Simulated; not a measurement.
input.yaml

```yaml
crystal:
  lattice:
    - [-3.7085, 3.7085, 2.761]
    - [3.7085, -3.7085, 2.761]
    - [3.7085, 3.7085, -2.761]
  atoms:
    - { symbol: Na, position: [0.158, 0.658, 0.816] }
    - { symbol: Na, position: [0.658, 0.842, 0.5] }
    - { symbol: Na, position: [0.842, 0.342, 0.184] }
    - { symbol: Na, position: [0.342, 0.158, 0.5] }
    - { symbol: Au, position: [0.75, 0.75, 0.0] }
    - { symbol: Au, position: [0.25, 0.25, 0.0] }
basis:
  ecutwfc: 420
kpoints:
  mp_grid: { grid: [4, 4, 4] }
hamiltonian:
  xc: pbe
scf:
  occupations: { method: gaussian, width: 0.1 }
output:
  forces: true
  stress: true
  eigenvalues: true
```

Run as
```bash
dft run input.yaml --threads 1 --pin off --max-ram 2560MiB --backend cpu --events-out ev --progress --plain --runs-dir out
```

These are results of DFT PBE, scalar-relativistic, plane waves, PAW, not measurements.

Part of what the program printed, abridged (final results; tables in files aren't shown):

```
SCF 1 converged in 7 iterations: F = -32246.084270 eV  dr2 = 6.88e-9
SCF converged after 7 iterations
Free energy (F): -32246.084270 eV
Harris-Foulkes:  -32246.084270 eV  (|F-HF|=2.28e-9)
Internal energy: -32246.074557 eV  (E = F + TS)
E sigma→0 (E₀):  -32246.079413 eV
Entropy (-TS):   -0.009713 eV (-1.619 meV/atom)
Fermi energy:    6.588570 eV
--- Per-component energies (eV) ---
  E_band       = -1720.534594
  E_kinetic    = 1693.806439
  E_local      = -11449.651002  (includes V_loc(G=0)·N_el)
  E_nonlocal   = 605.881491
  E_hartree    = 4531.408930
  E_xc         = -612.042055
  E_vxc        = -750.676426  (∫ρ·V_xc dr)
  E_paw        = -20465.235304  (= ΣΔE_a)
  E_vpaw       = -882.714163  (= ΣTr[D̂ρ^β])
  E_aug_tail   = 0.002715  (compensation charges beyond the density's cutoff)
  E_ewald      = -6550.245770
  E_smearing   = -0.009713  (= −TS)
--- Forces (eV/Å), atoms counted from 1 ---
  atom   1  Na     0.15942888     0.15942888     0.00000000
  atom   2  Na    -0.15942888     0.15942888     0.00000000
  atom   3  Na    -0.15942888    -0.15942888     0.00000000
  atom   4  Na     0.15942888    -0.15942888     0.00000000
  atom   5  Au     0.00000000     0.00000000     0.00000000
  atom   6  Au     0.00000000     0.00000000     0.00000000
--- Stress (GPa, compression-positive) ---
        0.446632       0.000000       0.000000
        0.000000       0.446632       0.000000
        0.000000       0.000000      -0.531189
  P = ⅓ Tr σ = 0.1207 GPa (1.207 kbar)
--- Band table (eV; the first three rows and the last of 13) ---
  k-point 0: bands = ["-98.8003", "-98.7923", "-50.3742", "-50.2069", "-50.2069", "-50.1900", "-50.1900", "-50.1834", "-46.0036", "-46.0010", "-45.9980", "-45.9980", "-17.9744", "-17.9708", "-17.9565", "-17.9565", "-17.9401", "-17.9292", "-17.9292", "-17.9126", "-17.8900", "-17.8900", "-17.8845", "-17.8808", "0.0841", "1.6193", "1.6801", "1.6801", "2.3441", "2.5452", "2.9097", "2.9645", "3.4552", "3.8010", "3.8010", "7.0457", "7.3450", "7.3450", "8.0487", "8.8995", "9.4958", "9.4958", "9.5895", "10.2820"]
  k-point 1: bands = ["-98.8003", "-98.7923", "-50.3742", "-50.2070", "-50.2069", "-50.1900", "-50.1900", "-50.1834", "-46.0031", "-46.0009", "-45.9985", "-45.9980", "-17.9745", "-17.9656", "-17.9619", "-17.9567", "-17.9330", "-17.9324", "-17.9288", "-17.9148", "-17.8919", "-17.8914", "-17.8844", "-17.8799", "0.1547", "1.6727", "1.7102", "1.8157", "2.4009", "2.5082", "2.9221", "2.9370", "3.3977", "3.8006", "3.8009", "5.2217", "7.6150", "7.8214", "8.4373", "8.5391", "8.7945", "10.2828", "10.6358", "10.8339"]
  k-point 2: bands = ["-98.8003", "-98.7923", "-50.3742", "-50.2070", "-50.2069", "-50.1900", "-50.1900", "-50.1834", "-46.0025", "-46.0006", "-45.9993", "-45.9980", "-17.9748", "-17.9655", "-17.9570", "-17.9565", "-17.9410", "-17.9284", "-17.9228", "-17.9208", "-17.8934", "-17.8924", "-17.8848", "-17.8790", "0.2201", "1.6652", "1.7410", "2.0669", "2.4725", "2.5906", "2.9049", "2.9347", "3.3497", "3.8002", "3.8008", "4.0977", "7.5577", "8.0451", "8.4027", "8.4549", "9.0636", "9.7851", "10.4738", "10.5939"]
  k-point 12: bands = ["-98.8003", "-98.7923", "-50.3742", "-50.2070", "-50.2070", "-50.1900", "-50.1900", "-50.1834", "-46.0005", "-46.0005", "-46.0004", "-45.9989", "-17.9764", "-17.9698", "-17.9480", "-17.9446", "-17.9408", "-17.9408", "-17.9227", "-17.9227", "-17.9019", "-17.8863", "-17.8863", "-17.8778", "0.2939", "1.7317", "1.7317", "2.3184", "2.5734", "2.6783", "2.8693", "2.9492", "3.1917", "3.8000", "3.8000", "5.2545", "5.2545", "6.2992", "6.9205", "7.7600", "11.5346", "11.5346", "11.7769", "11.8105"]
```

The calculation finished and met its thresholds.

The run took 1.5 s on 1 thread of AMD EPYC 9R45 96-Core Processor (Zen 5), with other jobs on the host, peak memory 0.46 GiB.

The k mesh is coarse. Spin–orbit coupling is left out, which can shift energies with elements as heavy as these.